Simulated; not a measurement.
Below is the output of a Python script on the DFT code, driven from Python that makes a comparison of functionals at one structure of CdCl₂, space group P1. Write a script that gives it. Level of theory (first run): BLYP, PAW, the default cutoff (420 eV here), 6×6×4 k-points, fixed occupations. The script varies functional: blyp, pbesol, lda.

```yaml
crystal:
  lattice:
    - [4.11211, 0.00000, 0.00000]
    - [0.00656, 4.11530, 0.00000]
    - [0.03773, 0.02233, 5.16705]
  atoms:
    - { symbol: Cd, position: [0.83488, 0.15919, 0.99285] }
    - { symbol: Cl, position: [0.33038, 0.16629, 0.26624] }
    - { symbol: Cl, position: [0.82064, 0.66166, 0.72033] }
```

```console
$ python cdcl2.py
DeckWarning: basis.ecutwfc = 420 eV, auto-derived from the records' recommended cutoffs: set by Cd (normal level)
  functional   F/atom (eV)    iterations  gap by band count (eV)      k-points
        blyp   -3480.81684             9                   2.896            76
      pbesol   -3436.22279             9                   2.841            76
         lda   -3402.93785             9                   2.640            76
```
(Warnings from the package without file and line.)

The script that was run (others could print the same):

Script `cdcl2.py`:
```python
"""One structure of CdCl2 under several functionals."""

import dft as az

cell = (
    az.Lattice.from_parameters(4.112113, 4.115308, 5.16724, alpha=89.75177, beta=89.58163, gamma=89.90869)
    .atom("Cd", (0.83488, 0.15919, 0.99285))
    .atom("Cl", (0.33038, 0.16629, 0.26624))
    .atom("Cl", (0.82064, 0.66166, 0.72033))
)

calculation = (
    cell.calculation()
    .pseudopotentials("paw")
    .scf(tolerance=1e-10)
    .occupations("Fixed")  # no smearing
    .kpoints(mesh=(6, 6, 4))  # sampling of the Brillouin zone
    .band_table()
)

rows = []
for value in ["blyp", "pbesol", "lda"]:
    data = calculation.functional(value).run(threads=1, backend="cpu").report
    rows.append((value, data["free_energy_ev"] / len(data["lattice"]["sites"]), data["n_iterations"], data["gap_by_band_count_ev"], data["n_kpoints"]))

print("  functional   F/atom (eV)    iterations  gap by band count (eV)      k-points")
for row in rows:
    print(f"{str(row[0]):>12s}  {row[1]:12.5f}  {row[2]:12d}  {row[3]:22.3f}  {row[4]:12d}")
```

Reading the output:
- Semilocal gaps usually lie well under measured ones.
- Within a few hundredths of an angstrom the cell has the higher group C2; the lower one is a small distortion.
- This cell is a computed structure, which may not be the phase found in nature.
- Levels are Kohn-Sham eigenvalues on this mesh, without spin-orbit coupling.
- Total energies of different functionals can't be compared; pressures, moments and gaps at this one structure can.
- Wall time of the script: 30 s on 1 thread of Arm Neoverse V2 (shared host), peak memory 0.46 GiB.
